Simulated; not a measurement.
# Mn3Si: single point with PBE

Crystal: Mn3Si.

```
Mn Si
1.0
     0.00000    2.86100    2.86100
     2.86100    0.00000    2.86100
     2.86100    2.86100    0.00000
Mn Si
3 1
Direct
  0.75000 0.75000 0.75000
  0.25000 0.25000 0.25000
  0.50000 0.50000 0.50000
  0.00000 0.00000 0.00000
```

```json
{
  "Program": "unnamed code",
  "Task": "single point",
  "Functional": "PBE",
  "Potentials or basis": "built-in PAW",
  "Cutoff": "420 eV (not typed: the program's choice for these potentials)",
  "k mesh": "6 × 6 × 6",
  "Occupations": "fermi-dirac, width 0.05 eV",
  "Spin": "non-collinear spin, random start",
  "Starting moments": "[[-0.029, -0.844, 0.338], [-0.01, -0.015, 0.036], [0.185, -0.003, 0.043], [-0.0, -0.0, -0.0]] μB"
}
```

| Item | Value |
| --- | --- |
| Pressure | -8.2 GPa |
| Band gap on the k mesh | none (metal or under the smearing width) |
| Net moment | 1.02 μB per cell |
| Absolute moment | 4.52 μB per cell |

Levels at points of the mesh, in eV from the Fermi level:
```csv
k point,band 46,band 47,band 48,band 49,band 50,band 51,band 52,band 53
"(0.00, 0.00, 0.00)",0.02,0.02,0.78,0.78,0.78,0.78,0.78,1.27
"(0.00, 0.00, -0.50)",-0.50,-0.46,-0.46,-0.30,-0.30,0.56,0.56,0.82
"(0.00, -0.50, -0.50)",-0.84,-0.21,-0.15,-0.15,0.16,0.61,0.73,0.82
```

Moments on the atoms (μB; x, y, z):
```
Mn  -0.67  0.20 -0.24
Mn  -0.68  0.20 -0.24
Mn   2.21 -0.64  0.79
Si   0.01  0.00  0.00
```

It took 50 s on 2 threads of Arm Neoverse V1 (shared host), peak memory 0.44 GiB.

Caveat: the starting moments weren't kept.
